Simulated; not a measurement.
## Ta: the effect of functional

The system is Ta.

```
Ta
1.0
     2.95726    0.00000    0.00000
    -1.47863    2.56106    0.00000
     0.00000    0.00000    5.26760
Ta
2
Direct
  0.33333 0.66667 0.25000
  0.66667 0.33333 0.75000
```

This isn't the form of Ta at room conditions, which is bcc.

The cell isn't the ideal one: volume scaled by 1.06.

Alike in all runs:

* Program: an electronic-structure code
* Task: single point
* Potentials or basis: all-electron LAPW, scalar-relativistic
* Basis error allowed: 0.001 eV/atom
* k mesh: 11 × 11 × 5
* Occupations: fermi-dirac, width 0.05 eV
* Spin: no spin polarisation

```csv
functional,cutoff,pressure (GPa)
LDA,240 eV (chosen from the basis error),-20.4
PBEsol,239 eV (chosen from the basis error),?
r2SCAN,239 eV (chosen from the basis error),-13.2
```

Problem. What does the run with functional PBEsol give?

Solution. Pressure -16.3 GPa.

Wall-clock times with 2 atoms in the input: PBEsol single point, 87 s; LDA single point, 95 s; r2SCAN single point, 1.8 min. They ran on one thread of Intel Xeon at 2.5 GHz (Skylake/Cascade Lake). This isn't a like-for-like benchmark. The hosts were shared, and the program was a development build.
